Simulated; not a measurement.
## CaMg: what symmetry allows forces and stress to be

```yaml
crystal:
  lattice:
    - [3.50947, 0.00000, 0.00000]
    - [-1.75474, 3.03929, 0.00000]
    - [0.00000, 0.00000, 5.71647]
  atoms:
    - { symbol: Ca, position: [0.00000, 0.00000, 0.50534] }
    - { symbol: Mg, position: [0.66667, 0.33333, 0.99466] }
```

All numbers below come from an electronic-structure code, DFT PBEsol, scalar-relativistic, plane waves, PAW.

Plane waves to 420 eV, a k mesh through Γ of 15×15×8 on the computed 2-atom cell and Gaussian smearing (0.10 eV); no spin polarisation.

This distorted cell has space group P3m1, with 6 operations.

Q: Without a calculation: in which directions can each atom feel a force?

A: A force must be left unchanged by every operation that keeps its atom in place, so it lies in the space that those operations leave fixed. Atoms that the group maps onto each other feel forces of one size.
| atom | site symmetry | operations at the site | equivalent to atom | allowed force (Cartesian) |
| --- | --- | --- | --- | --- |
| Ca1 | 3m. | 6 | 1 | along (0.00, 0.00, 1.00) |
| Mg2 | 3m. | 6 | 2 | along (0.00, 0.00, 1.00) |

That leaves 2 independent force components of 6, tied by 1 condition that the forces sum to zero, so 1 remains. A relaxation in this cell that keeps the symmetry moves the atoms in these directions alone.

Q: And the stress tensor?

A: It must be invariant under the point group, which leaves 2 independent components: yz, xz, xy vanish; xx = yy.

Q: Do the computed values obey this?

A: Yes. Forces (eV/Å):
```
Ca1  0.000  0.000 -0.120
Mg2  0.000  0.000  0.120
```

Stress (GPa, compression positive, xx yy zz yz xz xy): 1.70 1.70 -1.03 0.00 0.00 0.00. The program imposes the same operations on density, forces and stress, so this confirms the analysis and is no independent test of the calculation.

Cost: the PBEsol single point behind this (2 atoms in its input) took 9.5 s of wall time on one thread (processor not recorded). The program was a development build.
